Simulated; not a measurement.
## Coordination and ³³S quadrupole coupling in CuS

Cell: a computed structure from the Materials Project (it need not be an observed phase), its atoms then relaxed with PBE in this cell.

Space group Cmcm (No. 63); a = 3.7541, b = 6.5511, c = 16.2929 Å.

| site | Wyckoff | site symmetry | x | y | z |
| --- | --- | --- | --- | --- | --- |
| Cu1 | 8f | m.. | 0.5000 | 0.8413 | 0.1083 |
| Cu4 | 4c | m2m | 0.5000 | 0.8937 | 0.7500 |
| S7 | 8f | m.. | 0.5000 | 0.5067 | 0.0648 |
| S8 | 4c | m2m | 0.5000 | 0.7756 | 0.2500 |

One atom of each set is listed; the run and its k-mesh use a cell of 12 atoms with edges of 3.78, 3.78, 16.29 Å.

Method: Kohn–Sham DFT, PBE, plane waves and PAW, scalar-relativistic, collinear spin, 420 eV cutoff, Γ-centred 14×14×3 k-points, Fermi–Dirac smearing 0.05 eV. Start moments as typed (μB): 1 on each Cu, none on the rest.

Q(³³S) = -69.40 mb.

Question: Order the S environments from the weakest to the strongest quadrupole coupling.
A. S8: 5 Cu at 2.17–2.35 Å
B. S7: 1 S at 2.11 Å, 3 Cu at 2.28–2.30 Å

Answer: A (1.70 MHz, η = 0.96), B (32.5 MHz, η = 0.04).

The structure holds S–S bonds (2.11 Å). At S7 V_zz points along its shortest bond, to S (within 1°).

The run finds no gap above 0.1 eV (a metal, or nearly one), so the gradients can move by 10 % or more with the k-mesh. The start moments die out, and the run ends without spin.

The run behind this (12 atoms in its input) took 4 min (wall time) on 4 threads of Intel Xeon 6975P-C (Granite Rapids), with a peak memory of 3.4 GiB. The command was `dft run input.yaml --threads 4 --pin off --max-ram 8192MiB --backend cpu --events-out ev --progress --plain --runs-dir out`. The host was shared, so the time is rough. The program was a development build.
